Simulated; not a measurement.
The elements of this relaxed trial crystal are hidden behind letters.

```
lattice vectors (Å)
   0.0000    2.9627    2.9627
   2.9627    0.0000    2.9627
   2.9627    2.9627    0.0000
fractional positions
X 0.0000 0.0000 0.0000
Z 0.5000 0.5000 0.5000
```

The calculation used an electronic-structure code, DFT PBE, scalar-relativistic, plane waves, PAW. The final run on the 2-atom cell used 420 eV, a Γ-centred 16×16×16 mesh, 0.10 eV smearing and no spin polarisation.

| Item | Value |
| --- | --- |
| Space group | Fm-3m (No. 225) |
| Conventional cell | a = 5.925 Å |
| Volume per atom | 26.01 Å³ |
| Density | 6.19 g/cm³ |
| Energy over the elements | −0.43 eV/atom |
| Gap on the 16×16×16 mesh of the 2-atom cell | 0 eV (a metal) |

Energies are uncorrected and count from the elements' standard states at the same level.

Question: X is a p-block element of period 5 and Z is a p-block element of period 4. Which elements are they?

Answer: X = In, Z = Se, so the formula is InSe, here in the rock salt type. Density times volume gives a mean mass of 6.19 × 26.01/1.6605 = 97.0 u per atom, and this set has 96.9 u. In has 6 Se at 2.96 Å; Se is surrounded by 6 In at 2.96 Å. Other sets within the hints have nearly the same mass, so mass alone doesn't settle it; this one was computed.

An odd number of electrons in the primitive cell allows no gap without spin; a larger cell or a magnetic state could open one. Symmetry constrained the relaxation, so the result can be a saddle point. Another cell of InSe relaxed alike, in P6_3/mmc (a cell as deposited in COD), lies 91 meV/atom lower, so this cell isn't the stable form at this level.

Wall times, where recorded: PBE single point (2 atoms), 0.95 s; PBE cell relaxation (3 runs, 2 to 8 atoms), 4.9 to 69 s each. They ran on one thread of Intel Xeon Platinum 8375C (Ice Lake). Launch command: `dft run input.yaml --threads 1 --pin off --max-ram 2560MiB --backend cpu --events-out ev --progress --plain --runs-dir out`. The times give a sense of scale, and aren't a controlled comparison. The hosts were shared with other jobs. The program was a development build.
